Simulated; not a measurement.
Input and command of a calculation (plane waves; scalar-relativistic PAW potentials unless the input names others):

```yaml
crystal:
  lattice:
    - [4.7787682213, 0.0, 0.0]
    - [0.0, 5.8527718707, 0.0]
    - [2.3893841107, -1.9509239569, 1.3795115595]
  atoms:
    - { symbol: Sc, position: [0.0, 0.5, 0.0] }
    - { symbol: Al, position: [0.0, 0.0, 0.0] }
basis:
  ecutwfc: 420
kpoints:
  mp_grid: { grid: [7, 6, 24] }
hamiltonian:
  xc: pbe
  hubbard: { sites: [{ species: Sc, l: d, u_eff: 2.0 }], double_counting: fll }
scf:
  occupations: { method: gaussian, width: 0.1 }
output:
  forces: true
  eigenvalues: true
  stress: true
```

```bash
dft run input.yaml --threads 2 --pin off --max-ram 5120MiB --backend cpu --events-out ev --progress --plain --runs-dir out
```

Abridged log:
```
Warning: crystal.symmetry: narrowed to the stabiliser of the k-point mesh — unitary ops 48 → 2; excluded 46 operations that carry a point of the 7×6×24 mesh (shift [0, 0, 0]) off the mesh (the run samples exactly the mesh kpoints.mp_grid names, as under crystal.symmetry.detect: false, and its converged state has the mesh's symmetry, not the crystal's; ε∞, the Born charges and the force constants of a linear response (`dielectric:` by the response, `phonons.method: dfpt`) are averaged over those of the crystal's operations that the state keeps within a tolerance, where `mesh_tensors`, `unaverag ...
Basis set: ecut = 420 eV, 739 PW (Γ), FFT grids on a1−a3, −a1+a2+2a3, a3, exchange–correlation on 48×54×48 points (8 copies of the dense FFT grid, shifted against one another)
Bands: 11, of which v1, the nominal top of the filled ones, is band 7 counted from 1 (6 counted from 0)
Symmetry: 2 space group operations
k-points: 506 of 1008
SCF iter   1: F=—  HF=-2672.723870 eV  |F-HF|=—  |Δ(HF+E_count)|=         —  Δρ=3.05e-2  dr2=5.34e-1  ethr=3.10e-3  ⟨swp⟩=5.0  Hψ=29390  notcnv=0
SCF iter   2: F=—  HF=-2672.632028 eV  |F-HF|=—  |Δ(HF+E_count)|=   9.18e-2  Δρ=1.46e-2  dr2=1.01e-1  ethr=3.10e-3  ⟨swp⟩=2.0  Hψ=11588  notcnv=0  defer=6
SCF iter   3: F=—  HF=-2672.634519 eV  |F-HF|=—  |Δ(HF+E_count)|=   2.49e-3  Δρ=3.86e-3  dr2=9.26e-3  ethr=7.21e-4  ⟨swp⟩=2.0  Hψ=7869  notcnv=0  defer=6
SCF iter   4: F=—  HF=-2672.634027 eV  |F-HF|=—  |Δ(HF+E_count)|=   4.92e-4  Δρ=9.65e-4  dr2=4.83e-4  ethr=6.61e-5  ⟨swp⟩=2.4  Hψ=9093  notcnv=0  defer=6
SCF iter   5: F=—  HF=-2672.634001 eV  |F-HF|=—  |Δ(HF+E_count)|=   2.60e-5  Δρ=1.36e-4  dr2=3.64e-6  ethr=3.45e-6  ⟨swp⟩=2.3  Hψ=7574  notcnv=0  defer=6
SCF iter   6: F=—  HF=-2672.634008 eV  |F-HF|=—  |Δ(HF+E_count)|=   6.69e-6  Δρ=2.40e-5  dr2=1.90e-7  ethr=2.60e-8  ⟨swp⟩=2.6  Hψ=8203  notcnv=0  defer=6
SCF iter   7: F=-2672.634008 eV  HF=-2672.634008 eV  |F-HF|=7.57e-9  |Δ(HF+E_count)|=   1.35e-7  Δρ=4.41e-6  dr2=1.10e-8  ethr=7.14e-10  ⟨swp⟩=4.8  Hψ=20718  notcnv=0
SCF 1 converged in 7 iterations: F = -2672.634008 eV  dr2 = 1.10e-8
SCF converged after 7 iterations
Free energy (F): -2672.634008 eV
Harris-Foulkes:  -2672.634008 eV  (|F-HF|=7.57e-9)
Internal energy: -2672.629966 eV  (E = F + TS)
E sigma→0 (E₀):  -2672.631987 eV
Entropy (-TS):   -0.004042 eV (-2.021 meV/atom)
Fermi energy:    9.832478 eV
--- Forces (eV/Å), atoms counted from 1 ---
  atom   1  Sc     0.00000000     0.00000000     0.00000000
  atom   2  Al     0.00000000     0.00000000     0.00000000
--- Stress (GPa, compression-positive) ---
        2.460265       0.021925       0.016768
        0.021925       2.409288      -0.020777
        0.016768      -0.020777       2.454670
  P = ⅓ Tr σ = 2.4414 GPa (24.414 kbar)
Occupation matrices written to <dir>
```

Apart from outputs and empty bands, the input differs from a reference run on usual settings in hamiltonian.hubbard: not typed → {"sites": [{"species": "Sc", "l": "d", "u_eff": 2.0}], "double_counting": "fll"}. The reference, at the same geometry, gave pressure -0.07 GPa, largest force 0.000 eV/Å, no gap on the mesh. This run converged in 7 SCF iterations (reference: 6) with an energy at zero smearing 789 meV/atom above the reference's (the Hamiltonian itself differs), pressure 2.44 GPa, largest force 0.000 eV/Å, no gap on the mesh.

The run took 21 s on 2 threads of Intel(R) Xeon(R) Processor @ 2.50GHz (Skylake/Cascade Lake), on a shared host, peak memory 0.65 GiB.